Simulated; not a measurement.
Te4Pt3 (F-43m)

Computed with DFT PBE, scalar-relativistic, plane waves, PAW.

Plane waves to 420 eV, a k mesh through Γ of 8×8×8 on the computed 7-atom cell and Gaussian smearing (0.10 eV); no spin polarisation.

The structure is relaxed at this level of theory with its symmetry kept, and needn't be the ground state of this composition.

```xyz
7
Lattice="0.0000 5.0064 5.0064 5.0064 0.0000 5.0064 5.0064 5.0064 0.0000" Properties=species:S:1:pos:R:3 pbc="T T T"
Te    6.0668    3.9459    6.0668
Te    3.9459    3.9459    3.9459
Te    3.9459    6.0668    6.0668
Te    6.0668    6.0668    3.9459
Pt    0.0000    0.0000    0.0000
Pt    7.5096    7.5096    7.5096
Pt    2.5032    2.5032    2.5032
```

* Space group: F-43m (No. 216)
* Volume per atom: 35.85 Å³
* Formation energy from the elements' standard states (uncorrected): +1.445 eV/atom
* Kohn–Sham band gap: none (metal)
* Density of states at the Fermi level: 10.4 states/eV per cell
* Orbital (Löwdin) character within 0.5 eV of the Fermi level: Pt 5d 66 %, Te 5p 19 %, Pt 6s 12 %
* Bader charge by site (e): Te (4 in the cell) 0.27, Pt (1 in the cell) -0.19, Pt (1 in the cell) -0.27, Pt (1 in the cell) -0.63

Spin-orbit coupling is left out, which matters for the bands of heavy elements.

Another cell of Te4Pt3 relaxed alike, in R-3m, lies 1.81 eV/atom lower, so this cell isn't the stable form at this level.

The cell was found from a structure generator's guess, not taken from experiment. Löwdin shares on free-atom orbitals overweight diffuse shells.

Wall-clock times with 7 atoms in the input, where recorded: PBE single point, 4.1 min; PBE cell relaxation (2 runs), 3 to 9.3 min each. They ran on one thread of Intel Xeon Platinum 8259CL (Skylake/Cascade Lake). Launch command: `dft run input.yaml --threads 1 --pin off --max-ram 2560MiB --backend cpu --events-out ev --progress --plain --runs-dir out`. Each time covers all that its run computed. The hosts were shared, and the program was a development build.
